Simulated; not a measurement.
Spin-resolved density of states of GdPd3 (Pm-3m)

The geometry is a structure as deposited in COD, held fixed and not relaxed.

Settings: PBE, 8×8×8 k mesh, Fermi–Dirac smearing of 0.05 eV. LAPW is all-electron LAPW. Site moments are integrated in spheres about the atoms.

The input and its command:

```yaml
crystal:
  lattice:
    - [4.08, 0.0, 0.0]
    - [0.0, 4.08, 0.0]
    - [0.0, 0.0, 4.08]
  atoms:
    - { symbol: Gd, position: [0.0, 0.0, 0.0], spin: 6.9 }
    - { symbol: Pd, position: [0.0, 0.5, 0.5] }
    - { symbol: Pd, position: [0.5, 0.0, 0.5] }
    - { symbol: Pd, position: [0.5, 0.5, 0.0] }
magnetization:
  spin_polarized: true
kpoints:
  mp_grid: { grid: [8, 8, 8] }
scf:
  occupations: { method: fermi_dirac, width: 0.05 }
hamiltonian:
  xc: pbe
  pseudopotentials: { kind: all_electron, lapw: { basis_error: 0.001 } }
output:
  forces: true
  stress: true
  eigenvalues: false
  populations: true
  dos: { projected: true, de: 0.1, e_range: [-8, 5] }
```

Command: `dft run input.yaml --threads 2 --pin off --max-ram 6144MiB --backend cpu --events-out ev --progress --plain --runs-dir out`

Density of states, smoothed by a Gaussian of 0.15 eV:

| E − E_F (eV) | majority (states/eV/cell) | minority (states/eV/cell) |
| --- | --- | --- |
| -7.00 | 0.00 | 0.00 |
| -6.75 | 0.00 | 0.00 |
| -6.50 | 0.00 | 0.00 |
| -6.25 | 0.01 | 0.00 |
| -6.00 | 0.05 | 0.02 |
| -5.75 | 0.09 | 0.06 |
| -5.50 | 0.13 | 0.10 |
| -5.25 | 0.18 | 0.15 |
| -5.00 | 0.24 | 0.20 |
| -4.75 | 0.53 | 0.34 |
| -4.50 | 1.57 | 0.93 |
| -4.25 | 3.85 | 2.30 |
| -4.00 | 7.31 | 3.96 |
| -3.75 | 10.76 | 5.31 |
| -3.50 | 14.00 | 4.81 |
| -3.25 | 7.99 | 3.54 |
| -3.00 | 5.02 | 3.70 |
| -2.75 | 4.29 | 2.88 |
| -2.50 | 3.83 | 3.44 |
| -2.25 | 4.67 | 4.88 |
| -2.00 | 5.89 | 6.42 |
| -1.75 | 4.80 | 5.48 |
| -1.50 | 5.01 | 4.92 |
| -1.25 | 4.13 | 3.44 |
| -1.00 | 2.55 | 2.18 |
| -0.75 | 1.91 | 1.71 |
| -0.50 | 2.36 | 2.16 |
| -0.25 | 2.08 | 2.07 |
| 0.00 | 1.00 | 1.01 |
| 0.25 | 0.53 | 0.56 |
| 0.50 | 0.36 | 0.46 |
| 0.75 | 0.26 | 0.37 |
| 1.00 | 0.18 | 0.28 |
| 1.25 | 0.12 | 0.34 |
| 1.50 | 0.09 | 5.13 |
| 1.75 | 0.08 | 16.71 |
| 2.00 | 0.60 | 5.59 |
| 2.25 | 2.96 | 0.72 |
| 2.50 | 3.12 | 2.06 |
| 2.75 | 2.63 | 2.69 |
| 3.00 | 2.33 | 2.26 |
| 3.25 | 1.28 | 2.23 |
| 3.50 | 0.75 | 1.93 |
| 3.75 | 0.57 | 1.24 |
| 4.00 | 0.46 | 0.77 |
| 4.25 | 0.45 | 0.56 |
| 4.50 | 0.58 | 0.43 |

Q: What spin moment does the cell carry?

A: 7.02 μB. Site moments (μB): Gd1 6.96, Pd2 0.01, Pd3 0.01, Pd4 0.01.

Löwdin populations of d and f shells (filled inner shells left out):

| shell | up | down |
| --- | --- | --- |
| Gd1 5d | 1.42 | 1.29 |
| Gd1 4f | 7.00 | 0.13 |
| Pd2 4d | 4.70 | 4.69 |
| Pd3 4d | 4.70 | 4.69 |
| Pd4 4d | 4.70 | 4.69 |

Without U a semilocal functional puts the f levels too near the Fermi level, which can change moments and the order of magnetic states; site and cell moments are spin moments. Spin–orbit coupling is left out although heavy atoms are present. With open f shells a run can end in a state that isn't the lowest. None of this fixes the real material's magnetic order: only patterns that fit the cell were computed, at zero temperature, with a functional that can overstate moments.

Cost: the run behind this (4 atoms in its input) took 77 s on 2 threads of Arm Neoverse V1, with a peak memory of 0.96 GiB. The host was shared, so the time is rough. The program was a development build.
